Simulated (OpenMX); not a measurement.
Crystal: ZrO2.

```
Zr O
1.0
     7.66609    0.00000    0.00000
     0.00000    3.44779    0.00000
     0.00000    0.00000    5.42584
Zr O
4 8
Cartesian
  1.2999 2.5858 4.6448
  5.1330 2.5858 3.4940
  2.5331 0.8619 1.9318
  6.3662 0.8619 0.7811
  6.8230 2.5858 4.8374
  4.9321 0.8619 4.7153
  1.0990 0.8619 3.4234
  2.9899 2.5858 3.3013
  4.6762 0.8619 2.1245
  6.5671 2.5858 2.0024
  2.7340 2.5858 0.7105
  0.8431 0.8619 0.5884
```

Measurements of this composition are mostly on another form, of space group No. 14.

```yaml
Program: OpenMX 3.8.5
Task: single point
Functional: PBE
Potentials_or_basis: OpenMX 2013 PBE set, Zr7.0-s3p2d2, O6.0-s2p2d1, grid cutoff 400 Ry
k_mesh: 5 × 9 × 5
Occupations: fermi-dirac, width 0.05 eV
Spin: no spin polarisation
```

On this cell: pressure 7.1 GPa; largest force 0.433 eV/Å; band gap on the k mesh 3.83 eV, indirect (least direct gap 4.06 eV).

The same run follows on a disturbed copy (atoms moved at random, drawn with an rms of 0.05 Å):

```
Zr O
1.0
     7.66609    0.00000    0.00000
     0.00000    3.44779    0.00000
     0.00000    0.00000    5.42584
Zr O
4 8
Cartesian
  1.3486 2.5671 4.6492
  5.2090 2.6047 3.4811
  2.5199 0.8736 1.9013
  6.3483 0.8462 0.7836
  6.7980 2.5678 4.8919
  4.9261 0.8201 4.7403
  1.0552 0.8135 3.4642
  3.0090 2.5635 3.2387
  4.7082 0.8340 2.1243
  6.6112 2.6069 1.9758
  2.7467 2.5971 0.6813
  0.8554 0.8801 0.5929
```

Q: What does the disturbed cell give?

A: The energy moves by +10.9 meV/atom; pressure 7.0 GPa; largest force 1.074 eV/Å; band gap on the k mesh 3.88 eV, indirect (least direct gap 4.04 eV).

Forces in eV/Å, atoms in the order of the input:
```
Zr  -0.599 -0.093 -0.501
Zr  -0.531 -0.490  0.184
Zr  -0.195 -0.211  0.924
Zr   0.093  0.277 -0.262
O    0.606  0.020 -0.666
O   -0.533  0.474 -0.483
O    0.318  0.487 -0.778
O   -0.198  0.026  0.390
O   -0.219  0.325  0.138
O    0.372 -0.498  0.876
O    0.842 -0.070  0.037
O    0.043 -0.238  0.137
```

Caveats: an odd mesh through Γ misses points on the zone boundary, where band edges often lie; the basis of atomic orbitals isn't converged, which shifts pressures, moduli and gaps.

Run times: of two timed runs behind this (PBE single point; inputs of 12 atoms), the shorter took 9.3 min of wall time and the longer 10 min, on one thread of Arm Neoverse V2. Launch command: `openmx ZrO2.dat -nt 1 > ZrO2.std`. The hosts were shared with other jobs, which can slow a run.
